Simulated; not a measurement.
VO2:

```
V O
1.0
     4.47875    0.00000    0.00000
     0.00000    4.52951    0.00000
     0.00000    0.00000    3.03751
V O
2 4
Cartesian
  2.2394 2.2648 0.0000
  0.0000 0.0000 1.5188
  3.5394 0.8682 0.0000
  0.9393 3.6613 0.0000
  3.1787 3.1329 1.5188
  1.3000 1.3966 1.5188
```

The cell is a database's computed one.

```yaml
Program: an electronic-structure code
Task: single point
Functional: PBE
Potentials_or_basis: built-in PAW
Cutoff: "420 eV (not typed: the program's choice for these potentials)"
k_mesh: 6 × 6 × 9
Occupations: fermi-dirac, width 0.05 eV
Spin: collinear spin, ferromagnetic start
Starting_moments: "[2.0, 2.0, 0.0, 0.0, 0.0, 0.0] μB"
```

On this cell: pressure -8.4 GPa; largest force 0.272 eV/Å; net moment 2.00 μB per cell; site moments V +0.86; O -0.06 μB; band gap on the k mesh none (metal or under the smearing width).

The same run follows on a disturbed copy (atoms moved at random, drawn with an rms of 0.05 Å):

```
V O
1.0
     4.47875    0.00000    0.00000
     0.00000    4.52951    0.00000
     0.00000    0.00000    3.03751
V O
2 4
Direct
  0.49281 0.50189 0.99611
  0.99284 0.00352 0.51147
  0.79483 0.17947 0.99745
  0.20575 0.80337 0.01452
  0.71607 0.69477 0.50849
  0.29578 0.30843 0.49931
```

Q: What does the disturbed cell give?

A: The energy (extrapolated to zero smearing) moves by +4.1 meV/atom; pressure -7.5 GPa; largest force 0.763 eV/Å; net moment 2.00 μB per cell; site moments V +0.88, +0.81; O -0.06, -0.07 μB; band gap on the k mesh none (metal or under the smearing width).

Forces on the atoms (eV/Å):
```
V   -0.041  0.246 -0.035
V    0.010 -0.250 -0.116
O    0.055  0.442  0.249
O    0.260 -0.005 -0.185
O   -0.553 -0.525 -0.036
O    0.269  0.091  0.122
```

Stress tensor (GPa, compression positive):
```
 -2.31   0.25  -0.33
  0.25  -1.69   0.25
 -0.33   0.25 -18.39
```

Caveats: semilocal functionals often make such compounds metallic where correlation or magnetic order opens a gap, which also shifts bond lengths.

Timing: of two timed runs behind this (PBE single point; inputs of 6 atoms), the shorter took 14 s of wall time and the longer 57 s, on 2 threads of Arm Neoverse V1. Launch command: `dft run input.yaml --threads 2 --pin off --max-ram 5120MiB --backend cpu --events-out ev --progress --plain --runs-dir out`. The hosts were shared, so the times are rough. The program was a development build.
